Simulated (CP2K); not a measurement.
# NbRu under changes of volume

One of the cells (15.210 Å³/atom); the others are scaled copies at fixed shape and fractional positions:

```
CELL_PARAMETERS angstrom
3.00000 0.00000 0.00000
0.00000 3.00000 0.00000
0.00000 0.00000 3.38000
ATOMIC_POSITIONS crystal
Ru 0.50000 0.50000 0.50000
Nb 0.00000 0.00000 0.00000
```

* Program: CP2K 2026.2
* Functional: PBE
* Potentials or basis: POTENTIAL_UZH Ru GTH-PBE-q16, Nb GTH-PBE-q13; TZVP-MOLOPT-PBE-GTH basis
* Density cutoff: 6123 eV
* k mesh: 9 × 9 × 8
* Occupations: fermi-dirac, width 0.05 eV
* Spin: no spin polarisation

```csv
volume (Å³/atom),energy over the lowest point (meV/atom),pressure (GPa)
14.297,183.03,35.9
14.602,?,?
14.906,75.54,21.5
15.210,40.97,15.3
15.514,17.55,9.7
15.818,4.21,4.6
16.123,0.00,0.0
```

Problem. What does the run at 14.602 Å³/atom give?

Solution. Energy over the lowest point 122.45 meV/atom; pressure 28.3 GPa.

Worked out: A Birch-Murnaghan fit of order 3 (a polynomial in V^(-2/3)) to the other rows has its minimum at 16.12 Å³/atom with B0 = V·E''(V) = 232 GPa and B' = 4.2 at fixed shape and positions, which overstates the stiffness. It gives 122.38 meV/atom at 14.602 Å³/atom, against the run's 122.45, and -dE/dV = 28.1 GPa, against 28.3.

Energies are extrapolated to zero smearing.

Caveats: the basis of atomic orbitals isn't converged, which shifts pressures, moduli and gaps.

Timing: 7 timed runs behind this (PBE single point; inputs of 2 atoms) took 85 s to 2.2 min of wall time each (median 1.9 min), on one thread of Arm Neoverse V1. Launch command: `OMP_NUM_THREADS=1 cp2k.psmp -i nbru_eos.inp -o nbru_eos.out`. The hosts were shared with other jobs, which can slow a run.
